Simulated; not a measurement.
**La and Bi sharing the La sites of LaCoN3**

All numbers are calculated (r2SCAN, no spin polarisation, no spin-orbit coupling; PAW set soft_2, 500 eV, k-mesh 4×4×4), not measured.

End member LaCoN3, relaxed:

```xyz
30
Lattice="1.6959 0.0000 -7.2500 -5.3533 -6.0687 -0.0126 -5.3533 6.0687 -0.0126" Properties=species:S:1:pos:R:3 pbc="T T T"
Co   -3.4772   -4.0458   -6.1426
Co   -3.4772    4.0458   -6.1426
Co   -3.4772    0.0000   -6.1426
Co   -5.5334   -4.0458   -1.1327
Co   -5.5334    4.0458   -1.1327
Co   -5.5334    0.0000   -1.1327
La   -5.7594    2.0229   -5.8136
La   -5.7594   -2.0229   -5.8136
La   -0.4061    0.0000   -5.8009
La   -3.2513    2.0229   -1.4617
La   -3.2513   -2.0229   -1.4617
La   -8.6045    0.0000   -1.4743
N    -5.1272   -4.0458   -7.0736
N    -5.1272    4.0458   -7.0736
N    -5.1272    0.0000   -7.0736
N    -3.8834   -4.0458   -0.2017
N    -3.8834    4.0458   -0.2017
N    -3.8834    0.0000   -0.2017
N    -3.1694   -4.0458   -4.5101
N    -3.1694    4.0458   -4.5101
N    -3.1694    0.0000   -4.5101
N    -6.0404   -4.0458   -3.9185
N    -6.0404    4.0458   -3.9185
N    -6.0404    0.0000   -3.9185
N    -5.8413   -4.0458   -2.7652
N    -5.8413    4.0458   -2.7652
N    -5.8413    0.0000   -2.7652
N    -2.9703   -4.0458   -3.3568
N    -2.9703    4.0458   -3.3568
N    -2.9703    0.0000   -3.3568
```

The end members, relaxed in this structure: La: 15.71 Å³ an atom, gap 0.69 eV; Bi: 18.42 Å³ an atom, gap 0.00 eV. The 6 La sites of a small cell are then shared in one or more ways, and cell and atoms relax.

**Question.** Do the two mix?

**Answer.** 

```
sites taken  mixing energy (meV a mixed site)  volume (Å³ an atom)  volume over the mean of the ends (%)  gap (eV)  gap over the mean of the ends (eV)
 5 La, 1 Bi                                17                15.90                                  -1.6      0.52                               -0.05
```

The mixed cell lies above the end members, so without entropy the two would rather stay apart in this structure. As a regular solution, energy = Ω x (1 − x), this gives Ω of 121 meV a site; such a solution mixes fully above Ω/2k, here about 700 K, by these few small cells.

One relaxed mixed cell (La5Co6BiN18):

```
mixed
1.0
     1.7364   -0.0004   -7.3135
    -5.4306   -6.0060   -0.0008
    -5.4307    6.0061   -0.0002
Co La Bi N
6 5 1 18
Direct
  0.8406 0.8004 0.1137
  0.8406 0.1134 0.8008
  0.8588 0.4614 0.4618
  0.1456 0.8649 0.2057
  0.1456 0.2053 0.8654
  0.1653 0.5566 0.5571
  0.8029 0.4950 0.8275
  0.8029 0.8272 0.4954
  0.1982 0.1719 0.4960
  0.1982 0.4956 0.1724
  0.1970 0.8421 0.8425
  0.8129 0.1381 0.1385
  0.9726 0.9691 0.2911
  0.9726 0.2907 0.9695
  0.9783 0.6381 0.6385
  0.0190 0.6956 0.0359
  0.0190 0.0355 0.6961
  0.0506 0.3830 0.3835
  0.6150 0.7327 0.0551
  0.6150 0.0547 0.7331
  0.6338 0.3985 0.3989
  0.5225 0.9512 0.3414
  0.5225 0.3411 0.9514
  0.5492 0.6524 0.6528
  0.3680 0.9189 0.2854
  0.3680 0.2851 0.9193
  0.3903 0.6133 0.6137
  0.4575 0.6915 0.0207
  0.4575 0.0203 0.6920
  0.4755 0.3574 0.3579
```

Caveats: a metal with Cr, Mn, Fe, Co or Ni was run without spin, and may be magnetic; a small cell repeats its arrangement periodically, so this isn't a truly random crystal; the end members kept the symmetry of the structure while the mixed cells were free to distort, which can lower these; an end member made by putting another element on the site need not exist, and other phases weren't compared; gaps are taken on the k mesh.

Wall time of the runs, where recorded: r2SCAN single point (2 runs, 30 atoms), 22 to 23 s each; r2SCAN cell relaxation (4 runs, 10 to 30 atoms), 23 s to 15 min each. They ran on 8 threads of Intel Xeon 6975P-C (Granite Rapids). Launch command: `dft run input.yaml --threads 8 --pin off --max-ram 14336MiB --backend cpu --events-out ev --progress --plain --runs-dir out`. Each time covers all that its run computed. The hosts were shared, so the times are rough. The program was a development build.
